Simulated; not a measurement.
Mg3ZnO4 (Pm-3m) by several functionals

All numbers come from a plane-wave code. Spin-unpolarised throughout; all numbers are computed.

The cell is Mg3ZnO4 (Pm-3m) from a database structure; cell and atoms were relaxed with r2SCAN. The symmetry is Pm-3m (No. 221, cubic); a = 4.223 Å in the conventional setting, 9.41 Å³ an atom. Mg has 6 O at 2.11 Å; Zn has 6 O at 2.11 Å; O has 4 Mg at 2.11 Å and 2 Zn at 2.11 Å; O has 6 Mg at 2.11 Å.

```
Mg Zn O
1.0
     4.22262    0.00000    0.00000
     0.00000    4.22262    0.00000
     0.00000    0.00000    4.22262
Mg Zn O
3 1 4
Cartesian
  0.0000 2.1113 2.1113
  2.1113 0.0000 2.1113
  2.1113 2.1113 0.0000
  0.0000 0.0000 0.0000
  2.1113 0.0000 0.0000
  2.1113 2.1113 2.1113
  0.0000 0.0000 2.1113
  0.0000 2.1113 0.0000
```

Relaxed lattice by functional, symmetry kept:

| functional | k mesh | a (Å) | volume (Å³/atom) |
| --- | --- | --- | --- |
| PBE | 6×6×6 | 4.276 | 9.77 |
| r2SCAN | 6×6×6 | 4.223 | 9.41 |

Gaps on the r2SCAN cell, each the least over its mesh and the special points:
```csv
level,k mesh,gap (eV),kind,edges,least direct gap (eV),rough cost
PBE,6×6×6,2.34,indirect,R–M (0.67) → Γ,3.51,8 core-seconds
r2SCAN,6×6×6,3.05,indirect,M → Γ,4.29,11 core-seconds
HSE06,4×4×4,4.21,indirect,M → Γ,5.29,120 core-seconds
```
PBE: smearing of 0.02 eV; the others have fixed occupations.
Wave cutoffs: 420 eV, 500 eV (r2SCAN). Set aside, since their points miss a band edge that the other levels read or their mesh is too coarse: PBE0.
Costs come from shared machines and give only the order; PBE's includes the band path. The runs had 4 threads of Arm Neoverse V1, on a shared host.

The HSE06 gap is indirect, 4.21 eV (M to Γ), below the direct gap of 5.29 eV at Γ.

r2SCAN covers 38 % of the step from PBE to HSE06, while HSE06 needs about 11 times r2SCAN's cost (on a coarser mesh). Among these functionals the gap stays indirect.

r2SCAN (ground state on 6×6×6): The electronic dielectric tensor ε∞ is 3.43 in all directions. Born charges, averaged over directions: Mg +2.00, Zn +2.35, O -2.13 to -1.97 e.

The meshes of the hybrids are coarse, so their gaps aren't converged to the digits shown.
